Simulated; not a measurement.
How much does the functional matter for the cell of BaSn2?

The starting cell is an entry of the Crystallography Open Database, a measured cell (2008, 293 K):

```xyz
3
Lattice="4.6520 0.0000 0.0000 -2.3260 4.0288 0.0000 0.0000 0.0000 5.5460" Properties=species:S:1:pos:R:3 pbc="T T T"
Ba    0.0000    0.0000    2.7730
Sn    2.3260    1.3429    4.9744
Sn    0.0000    2.6858    0.5716
```

Atoms and cell were relaxed at zero pressure with plane-wave PAW DFT (one set of PAW datasets, made under PBE, for all functionals; 420 eV; 8×8×6 Γ-centred mesh, fermi-dirac occupations of width 0.100 eV; no spin polarisation, no spin-orbit coupling, no dispersion correction), keeping the symmetry (P-3m1, No. 164).

Question: What cells and energies do LDA, PBEsol, PBE give?

Answer: The relaxed conventional cells:

```json
{"functional": "LDA", "a (Å)": "4.639", "c (Å)": "5.338", "volume (Å³/atom)": "33.16", "formation energy (eV/atom)": "-0.663"}
{"functional": "PBEsol", "a (Å)": "4.688", "c (Å)": "5.413", "volume (Å³/atom)": "34.34", "formation energy (eV/atom)": "-0.631"}
{"functional": "PBE", "a (Å)": "4.761", "c (Å)": "5.566", "volume (Å³/atom)": "36.41", "formation energy (eV/atom)": "-0.601"}
{"functional": "the entry", "a (Å)": "4.652", "c (Å)": "5.546", "volume (Å³/atom)": "34.65", "formation energy (eV/atom)": "–"}
```

LDA gives the smallest volume and PBE the largest, 9.8 % more, the usual order, since LDA overbinds and PBE's gradient terms loosen the lattice. Against the entry's volume: LDA -4.3 %, PBEsol -0.9 %, PBE +5.1 %; PBEsol comes nearest. The formation energies span 0.06 eV an atom, lowest under LDA.

Caveats: each relaxation keeps the start's symmetry, so a distorted cell may lie lower; computed cells are at 0 K with fixed nuclei, while the entry holds thermal expansion, often some tenths of a per cent in volume and more in soft crystals; formation energies are at zero smearing against the elements' usual phases under the same functional, gases as free molecules, uncorrected.

Run times: 4 timed runs behind this (inputs of 3 atoms) needed 22 to 27 s of wall time each, on 2 threads of Intel Xeon Platinum 8259CL (Skylake/Cascade Lake). Launch command: `dft run input.yaml --threads 2 --pin off --max-ram 5632MiB --backend cpu --events-out ev --progress --plain --runs-dir out`. The hosts were shared, and the program was a development build.
